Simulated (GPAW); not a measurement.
# C (Fd-3m) in GPAW: a series of runs

Aim: see how the results for C move with the level of theory and the settings. Levels: OLYP, rSCAN. Tasks: equation of state.

Program: GPAW 26.7.0. These are calculated values, not measurements. Logs are shortened: lines on timing, memory, paths and dates and some standing lists are left out, and cuts for length are marked. The log counts tension as positive stress, the text compression.

**Measured values to compare with.**

From “Equation of state of cubic boron nitride at high pressures and temperatures”, 2007, arxiv:cond-mat/0702656, for a bulk crystal of C: bulk modulus 444.8 ± 0.8 GPa.

How close the calculation comes is told below.

### Step 1. Starting point

It takes space group Fd-3m (No. 227, cubic). Conventional cell: a = 3.567 Å, b = 3.567 Å, c = 3.567 Å, α = 90.00°, β = 90.00°, γ = 90.00°. C (site symmetry -43m) is surrounded by 4 C at 1.54 Å.

This isn't the form of C at room conditions, which is graphite.

### Step 2. Equation of state, OLYP

Contents of run.py:

```python
from ase.eos import EquationOfState
from ase.io import Trajectory
from ase.spacegroup import crystal
from ase.units import GPa
from gpaw import GPAW, PW, setup_paths

setup_paths.insert(0, '.')

# C 8a
atoms = crystal(['C'],
                basis=[[0.25, 0.25, 0.25]],
                spacegroup=227, setting=1,  # Fd-3m
                cellpar=[3.56674, 3.56674, 3.56674, 90.0, 90.0, 90.0],
                primitive_cell=True)

traj = Trajectory('eos.traj', 'w')
volumes, energies = [], []
for x in [0.94, 0.96, 0.98, 1.0, 1.02, 1.04, 1.06]:
    a = atoms.copy()
    a.set_cell(atoms.cell * x**(1 / 3), scale_atoms=True)
    calc = GPAW(mode=PW(800),
                xc='GGA_X_OPTX+GGA_C_LYP',
                kpts={'size': (10, 10, 10), 'gamma': True},
                occupations={'name': 'fermi-dirac', 'width': 0.05},
                nbands=11,
                convergence={'density': 1e-05, 'energy': 1e-05},
                eigensolver='davidson',
                maxiter=150,
                txt=f'eos-{x:.2f}.txt')
    a.calc = calc
    energies.append(a.get_potential_energy(force_consistent=True))
    volumes.append(a.get_volume())
    p = -a.get_stress()[:3].mean() / GPa
    calc.write(f'eos-{x:.2f}.gpw')
    traj.write(a)
    print(f'{x:.2f} {volumes[-1]:10.4f} A^3 {energies[-1]:14.6f} eV {p:9.3f} GPa', flush=True)

v0, e0, B = EquationOfState(volumes, energies, eos='birchmurnaghan').fit()
print(f'V0 = {v0:.4f} A^3, E0 = {e0:.6f} eV, B0 = {B / GPa:.2f} GPa')
```

Potentials or basis: PAW data sets generated in the run's folder for this functional, pw.

Launch:

```sh
$ gpaw-setup -f GGA_X_OPTX+GGA_C_LYP C
$ OMP_NUM_THREADS=1 python run.py
```

The log of the run:

```text
__  _  _
 | _ |_)|_||  |
 |__||  | ||/\| - 26.7.0

Input parameters:
  mode=PW(ecut=800.0),
  convergence={'density': 1e-05, 'energy': 1e-05},
  eigensolver=Davidson(niter=2),
  kpts=MonkhorstPack(size=(10, 10, 10), gamma=True),
  maxiter=150,
  nbands=11,
  occupations=Occupations(name='fermi-dirac', width=0.05),
  xc=XC(name='GGA_X_OPTX+GGA_C_LYP')

Diagonalizing LCAO Hamiltonian
Converting LCAO to pw mode

          C
       C

Atoms  # Å, Bohr magnetons
|   | symbol |        x |        y |        z |    initial magnetic moments |
|---|--------|----------|----------|----------|-----------------------------|
| 0 |      C | 0.873482 | 0.873482 | 0.873482 | ( 0.0000,  0.0000,  0.0000) |
| 1 |      C | 0.000000 | 0.000000 | 0.000000 | ( 0.0000,  0.0000,  0.0000) |

Unit cell  # Å
| periodic |        x |        y |        z |  lengths |    angles |
|----------|----------|----------|----------|----------|-----------|
|      yes | 0.000000 | 1.746964 | 1.746964 | 2.470581 | 60.000000 |
|      yes | 1.746964 | 0.000000 | 1.746964 | 2.470581 | 60.000000 |
|      yes | 1.746964 | 1.746964 | 0.000000 | 2.470581 | 60.000000 |

Number of symmetries: 24
Symmetry operations  # r_c * U_cc + t_c -> r_c
|    | kind |            matrix            |
|----|------|------------------------------|
|  0 |  E   |  1, 0, 0,  0, 1, 0,  0, 0, 1 |
|  1 |  σ   |  1, 0, 0,  0, 0, 1,  0, 1, 0 |
|  2 |  σ   |  1, 0,-1,  0, 1,-1,  0, 0,-1 |
|  3 |  C3  |  1, 0,-1,  0, 0,-1,  0, 1,-1 |
|  4 |  C3  |  1,-1, 0,  0,-1, 1,  0,-1, 0 |
|  5 |  σ   |  1,-1, 0,  0,-1, 0,  0,-1, 1 |
|  6 |  σ   |  0, 1, 0,  1, 0, 0,  0, 0, 1 |
|  7 |  C3  |  0, 1, 0,  0, 0, 1,  1, 0, 0 |
|  8 |  C2  |  0, 1,-1,  1, 0,-1,  0, 0,-1 |
|  9 |  S4  |  0, 1,-1,  0, 0,-1,  1, 0,-1 |
| 10 |  C3  |  0, 0, 1,  1, 0, 0,  0, 1, 0 |
| 11 |  σ   |  0, 0, 1,  0, 1, 0,  1, 0, 0 |
| 12 |  S4  |  0, 0,-1,  1, 0,-1,  0, 1,-1 |
| 13 |  C3  |  0, 0,-1,  0, 1,-1,  1, 0,-1 |
| 14 |  S4  |  0,-1, 1,  1,-1, 0,  0,-1, 0 |
| 15 |  C2  |  0,-1, 1,  0,-1, 0,  1,-1, 0 |
| 16 |  C3  |  0,-1, 0,  1,-1, 0,  0,-1, 1 |
| 17 |  S4  |  0,-1, 0,  0,-1, 1,  1,-1, 0 |
| 18 |  S4  | -1, 1, 0, -1, 0, 1, -1, 0, 0 |
| 19 |  C3  | -1, 1, 0, -1, 0, 0, -1, 0, 1 |
| 20 |  C3  | -1, 0, 1, -1, 1, 0, -1, 0, 0 |
| 21 |  S4  | -1, 0, 1, -1, 0, 0, -1, 1, 0 |
| 22 |  σ   | -1, 0, 0, -1, 1, 0, -1, 0, 1 |
| 23 |  C2  | -1, 0, 0, -1, 0, 1, -1, 1, 0 |

BZ-sampling:
  Number of BZ points: 1000
  Number of IBZ points: 47

  Monkhorst-Pack size: [10, 10, 10]
  Monkhorst-Pack shift: [0.05, 0.05, 0.05]

K-points  # in reciprocal-cell coordinates
|     |                                coordinates |     weight |
|-----|--------------------------------------------|------------|
|   0 | (  0.00000000,   0.00000000,   0.00000000) | 0.00100000 |
|   1 | (  0.10000000,   0.10000000,   0.00000000) | 0.00600000 |
|   2 | (  0.10000000,   0.10000000,   0.10000000) | 0.00800000 |
|   3 | (  0.20000000,   0.10000000,   0.10000000) | 0.01200000 |
|   4 | (  0.20000000,   0.20000000,   0.00000000) | 0.00600000 |
|   5 | (  0.20000000,   0.20000000,   0.10000000) | 0.02400000 |
|   6 | (  0.20000000,   0.20000000,   0.20000000) | 0.00800000 |
|   7 | (  0.30000000,   0.20000000,   0.10000000) | 0.02400000 |
|   8 | (  0.30000000,   0.20000000,   0.20000000) | 0.02400000 |
|   9 | (  0.30000000,   0.30000000,   0.00000000) | 0.00600000 |
| ... |                                            |            |
|  46 | (  0.50000000,   0.50000000,   0.50000000) | 0.00400000 |

Plane wave coefficients: 568
Cutoff: 800.0 eV

Spin-components: 1 (collinear spins)
Bands:           11
Projectors:      10
Spin-degeneracy: 2
Datatype:        complex128

Parallelization:
  kpt:    1
  domain: 1
  band:   1

Density:
  Valence electrons: 8.0
  Components: 1
  Grid points: [18 18 18]
  Charge: 0.0  # |e|

Potential:
  Grid points: [18 18 18]

species:
  C:
    name:    Carbon
    Z:       6.0
    valence: 4
    core:    2
    charge:  0.0  # [|e|]
    compensation charges:
      type: gauss
      rc: 0.20  # [Å]
      lmax: 2
    cutoffs:
      filter: 1.14  # [Å]
      core: 1.14  # [Å]
    projectors
    | kind |    occ | energy [eV] | rcut [Å] |
    |------|--------|-------------|----------|
    |   2s |  2.000 |     -13.806 |    0.635 |
    |   2p |  2.000 |      -5.153 |    0.635 |
    |    s |        |      13.405 |    0.635 |
    |    p |        |      22.059 |    0.635 |
    |    d |        |       0.000 |    0.635 |

    Using partial waves for C as LCAO basis

Reference energy: -2057.815895  # eV

eigensolver:
  Davidson
  Converge bands: occupied
  niter=2

density mixing:
  MSR1-Mixer
  Pratt-step length: 0.05
  Maximum mixing coefficient: 0.75
  Old densities: 10
  SVD Regularization: 0.005
  Good broyden scale: 1.0
  Trust region scale: 1.0
  Backstep threshold: 4.0
  History deletion threshold: 6.0
  Fourier metric: weight=20.0, sigma=0.015

occupation numbers:
  Fermi-Dirac:
    width: 0.0500  # eV

poisson solver:
  ecut: 6400.0  # eV

xc functional:
  name: GGA_X_OPTX+GGA_C_LYP with 2 nearest neighbor stencil

convergence criteria:
- Maximum integral of absolute [dens]ity change: 1e-05 electrons / valence electron
- Maximum [total energy] change in last 3 cyles: 1e-05 eV / valence electron
- Maximum integral of absolute [eigenst]ate change: 4e-08 eV^2 / valence electron
maximum number of iterations: 150

SCF iterations
|iter     | |      energy | eigst |  dens |
|---------|-|-------------|-------|-------|
|iter:   1| |  -17.591702 | +0.15 |       |
|iter:   2| |  -17.526377 | -2.63 | -0.80 |
|iter:   3| |  -17.128392 | -1.50 | -0.83 |
|iter:   4| |  -17.134224 | -2.60 | -1.52 |
|iter:   5| |  -17.135673 | -3.93 | -2.20 |
|iter:   6| |  -17.135693 | -5.53 | -3.19 |
|iter:   7| |  -17.135698c| -6.53 | -3.66 |
|iter:   8| |  -17.135698c| -8.30c| -4.79 |
|iter:   9| |  -17.135698c| -9.93c| -5.34c|

Converged in 9 steps
Energy contributions relative to reference atoms: (reference = -2057.815895)

Energy contributions:
  Kinetic:          23.023399
  Coulomb:         -20.521759
  Zero:              0.042512
  External:          0.000000
  Xc:              -19.679850
  Entropy:          -0.000000
  Spinorbit:         0.000000
  ----------------------------
  Free energy:     -17.135698
  Extrapolated:    -17.135698

dipole moment: (-8.807489, -8.807489, -8.807489)  # |e|*Ang

Fermi level: 15.119
Eigenvalues  # (at kpt = [0.000, 0.000, 0.000])
| band index |      eig [eV] | occ [0-2] |
|------------|---------------|-----------|
|          0 |        -9.265 |     2.000 |
|          1 |        13.223 |     2.000 |
|          2 |        13.223 |     2.000 |
|          3 |        13.223 |     2.000 |
|          4 |        18.987 |     0.000 |
|          5 |        18.987 |     0.000 |
|          6 |        18.987 |     0.000 |
|          7 |        27.900 |     0.000 |
|          8 |        33.543 |     0.000 |
|          9 |        40.604 |     0.000 |
|         10 |        41.357 |     0.000 |

Gap: 4.275 eV
Transition (v -> c):
  (s=0, k=0, n=3, [0.00, 0.00, 0.00]) -> (s=0, k=24, n=4, [0.40, 0.40, 0.00])
Direct/indirect transitions are different
Direct gap: 5.763 eV
Transition at: (s=0, k=0, n=3, [0.00, 0.00, 0.00])

Stress tensor  # eV/Ang^3
|         x |         y |         z |
|-----------|-----------|-----------|
| -0.174993 |  0.000000 |  0.000000 |
|  0.000000 | -0.174993 |  0.000000 |
|  0.000000 |  0.000000 | -0.174993 |

# Writing to eos-0.94.gpw (mode='')
```

Run time: 43 s. Hardware: 1 thread of Arm Neoverse V2, shared host; peak memory 0.17 GiB.

Results:

```yaml
Equilibrium_volume: 5.66 Å³/atom
Bulk_modulus: 437 GPa
Pressure_derivative_of_the_bulk_modulus: 3.8
```

Energy against volume, from the lowest point:
| volume (Å³/atom) | energy (meV/atom) |
| --- | --- |
| 5.332 | 27.95 |
| 5.445 | 11.42 |
| 5.558 | 2.36 |
| 5.672 | 0.00 |
| 5.785 | 3.75 |
| 5.899 | 13.14 |
| 6.012 | 27.53 |

### Step 3. Equation of state, rSCAN

run.py, as its differences from that of step 2:

```diff
@@ -1,15 +1,7 @@
 from ase.eos import EquationOfState
-from ase.io import Trajectory
-from ase.spacegroup import crystal
+from ase.io import Trajectory, read
 from ase.units import GPa
-from gpaw import GPAW, PW, setup_paths
+from gpaw import GPAW, PW
 
-setup_paths.insert(0, '.')
-
-# C 8a
-atoms = crystal(['C'],
-                basis=[[0.25, 0.25, 0.25]],
-                spacegroup=227, setting=1,  # Fd-3m
-                cellpar=[3.56674, 3.56674, 3.56674, 90.0, 90.0, 90.0],
-                primitive_cell=True)
+atoms = read('POSCAR')
 
@@ -21,3 +13,3 @@
     calc = GPAW(mode=PW(800),
-                xc='GGA_X_OPTX+GGA_C_LYP',
+                xc='MGGA_X_RSCAN+MGGA_C_RSCAN',
                 kpts={'size': (10, 10, 10), 'gamma': True},
@@ -26,3 +18,2 @@
                 convergence={'density': 1e-05, 'energy': 1e-05},
-                eigensolver='davidson',
                 maxiter=150,
```

Contents of POSCAR:

```
C
1.0
    0.0000000000      1.7833700000      1.7833700000
    1.7833700000      0.0000000000      1.7833700000
    1.7833700000      1.7833700000      0.0000000000
C
2
Direct
    0.7500000000      0.7500000000      0.7500000000
    0.5000000000      0.5000000000      0.5000000000
```

Potentials or basis: GPAW PAW data sets (gpaw-data 1.2.1), pw.

Launch:

```sh
$ OMP_NUM_THREADS=1 python run.py
```

The log of the run:

```text
__  _  _
 | _ |_)|_||  |
 |__||  | ||/\| - 26.7.0

Input parameters:
  mode=PW(ecut=800.0),
  convergence={'density': 1e-05, 'energy': 1e-05},
  kpts=MonkhorstPack(size=(10, 10, 10), gamma=True),
  maxiter=150,
  nbands=11,
  occupations=Occupations(name='fermi-dirac', width=0.05),
  xc=XC(name='MGGA_X_RSCAN+MGGA_C_RSCAN')

Diagonalizing LCAO Hamiltonian
Converting LCAO to pw mode

          C
       C

Atoms  # Å, Bohr magnetons
|   | symbol |        x |        y |        z |    initial magnetic moments |
|---|--------|----------|----------|----------|-----------------------------|
| 0 |      C | 2.620447 | 2.620447 | 2.620447 | ( 0.0000,  0.0000,  0.0000) |
| 1 |      C | 1.746964 | 1.746964 | 1.746964 | ( 0.0000,  0.0000,  0.0000) |

Unit cell  # Å
| periodic |        x |        y |        z |  lengths |    angles |
|----------|----------|----------|----------|----------|-----------|
|      yes | 0.000000 | 1.746964 | 1.746964 | 2.470581 | 60.000000 |
[... 149 lines left out ...]

Converged in 8 steps
Energy contributions relative to reference atoms: (reference = -2055.256231)

Energy contributions:
  Kinetic:          21.380746
  Coulomb:         -18.873171
  Zero:              0.026989
  External:          0.000000
  Xc:              -22.911831
  Entropy:          -0.000000
  Spinorbit:         0.000000
  ----------------------------
  Free energy:     -20.377267
  Extrapolated:    -20.377267

dipole moment: (2.127742, 2.127742, 2.127742)  # |e|*Ang

Fermi level: 13.926
Eigenvalues  # (at kpt = [0.000, 0.000, 0.000])
| band index |      eig [eV] | occ [0-2] |
|------------|---------------|-----------|
|          0 |       -10.476 |     2.000 |
|          1 |        13.019 |     2.000 |
|          2 |        13.019 |     2.000 |
|          3 |        13.019 |     2.000 |
|          4 |        19.040 |     0.000 |
|          5 |        19.040 |     0.000 |
|          6 |        19.040 |     0.000 |
|          7 |        28.379 |     0.000 |
|          8 |        34.400 |     0.000 |
|          9 |        41.080 |     0.000 |
|         10 |        41.193 |     0.000 |

Gap: 4.553 eV
Transition (v -> c):
  (s=0, k=0, n=3, [0.00, 0.00, 0.00]) -> (s=0, k=24, n=4, [0.40, 0.40, 0.00])
Direct/indirect transitions are different
Direct gap: 6.021 eV
Transition at: (s=0, k=0, n=3, [0.00, 0.00, 0.00])

Stress tensor  # eV/Ang^3
|         x |         y |         z |
|-----------|-----------|-----------|
| -0.157569 | -0.000000 |  0.000000 |
| -0.000000 | -0.157569 |  0.000000 |
|  0.000000 |  0.000000 | -0.157569 |

# Writing to eos-0.94.gpw (mode='')
```

eos-0.96.txt:

```text
SCF iterations
|iter     | |      energy | eigst |  dens |
|---------|-|-------------|-------|-------|
|iter:   1| |  -24.757342 | +0.09 |       |
|iter:   2| |  -20.670414 | -1.32 | -0.81 |
|iter:   3| |  -20.403506 | -1.35 | -0.83 |
|iter:   4| |  -20.405927 | -3.72 | -1.50 |
|iter:   5| |  -20.406429 | -4.39 | -1.89 |
[... 39 lines left out ...]
  (s=0, k=0, n=3, [0.00, 0.00, 0.00]) -> (s=0, k=24, n=4, [0.40, 0.40, 0.00])
Direct/indirect transitions are different
Direct gap: 5.961 eV
Transition at: (s=0, k=0, n=3, [0.00, 0.00, 0.00])

Stress tensor  # eV/Ang^3
|         x |         y |         z |
|-----------|-----------|-----------|
| -0.088227 |  0.000000 |  0.000000 |
|  0.000000 | -0.088227 | -0.000000 |
|  0.000000 | -0.000000 | -0.088227 |

# Writing to eos-0.96.gpw (mode='')
```

It took 2 min on 1 thread of Arm Neoverse V2, shared host; peak memory 0.29 GiB.

What came out:

```
Equilibrium volume : 5.62 Å³/atom (rough: see the caveat)
Bulk modulus       : 455 GPa (rough)
```

Energy against volume, from the lowest point:
```tsv
volume (Å³/atom)	energy (meV/atom)
5.332	21.78
5.445	7.20
5.558	0.20
5.672	0.00
5.785	6.01
5.899	17.74
6.012	34.55
```

Caveat: the PAW data sets were made with another functional, which shifts forces and pressure a little.

### Step 4. Against experiment

Step 2. Measured bulk modulus of C: 444.8 GPa (quoted in “Equation of state of cubic boron nitride at high pressures and temperatures”, 2007, arxiv:cond-mat/0702656). This calculation gives 437 GPa (-1.8 %). 3 values of this kind are on record (442 to 444.8 GPa); this one was drawn at random among those near their median, those with a stated uncertainty first. The fit is for a static lattice scaled at fixed shape and fixed fractional positions. The cell as given is a measured one (5.67 Å³/atom); OLYP puts the equilibrium volume -0.3 % from it, thermal expansion not counted.
